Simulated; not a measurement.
# CuI: deformation potentials from a series

```
CELL_PARAMETERS angstrom
4.31000 0.00000 0.00000
-2.15500 3.73257 0.00000
0.00000 0.00000 7.09000
ATOMIC_POSITIONS crystal
Cu 0.33333 0.66667 0.00000
Cu 0.66667 0.33333 0.50000
I 0.33333 0.66667 0.38500
I 0.66667 0.33333 0.88500
```

Atom numbers follow the list: Cu1, Cu2, I3, I4.

The cell is COD entry 9008867, as deposited and not checked against the literature; nothing was relaxed.

Spin–orbit coupling is left out, though it moves levels of the heavy atoms by tenths of an eV or more.

These are results of DFT, PBE, all-electron LAPW, scalar-relativistic, not measurements.

Numerical set-up: a Γ-centred 11×11×6 k mesh, Fermi–Dirac smearing of 0.03 eV, basis error target 1 meV/atom, no spin polarisation.

The cell is scaled evenly. Fractional coordinates are held (clamped ions).

Only quantities that a quadratic follows smoothly over the whole series are listed; rougher ones are left out.

```
ln(V/Vcell)  direct gap at Γ (eV)  smallest gap on mesh and path (eV)
    -0.0619                 1.271                               1.271
    -0.0202                 1.155                               1.155
    -0.0101                 1.128                               1.128
     0.0000                 1.102                               1.102
     0.0100                 1.076                               1.076
     0.0198                 1.052                               1.052
     0.0392                 1.005                               1.005
     0.0583                 0.960                               0.960
```

**Question.** Fit the series and give the slopes at zero strain.

**Answer.** Least-squares fits y = p0 + p1 x + p2 x² to the rows give direct gap at Γ (eV): p1 = -2.58, p2 = 2.5; smallest gap on mesh and path (eV): p1 = -2.58, p2 = 2.5. So dEg/dln V = -2.6 eV for the direct gap at Γ, the fundamental gap of this crystal. Semilocal gaps are too small, but their slopes carry over better.

**Question.** One run, at ln(V/Vcell) = -0.0408, is withheld. Predict its row.

**Answer.** The fits give 1.211, 1.211; the run gave 1.212, 1.212.

Timing: 9 timed runs behind this (inputs of 4 atoms) needed 1.9 to 6.3 min of wall time each (median 4.5 min), on one thread of Arm Neoverse V1 or Intel Xeon 6975P-C (Granite Rapids), where recorded. Launch command of the longest: `dft run input.yaml --threads 1 --pin off --max-ram 3072MiB --backend cpu --events-out ev --progress --plain --runs-dir out`. Some hosts were shared with other jobs. The program was a development build.
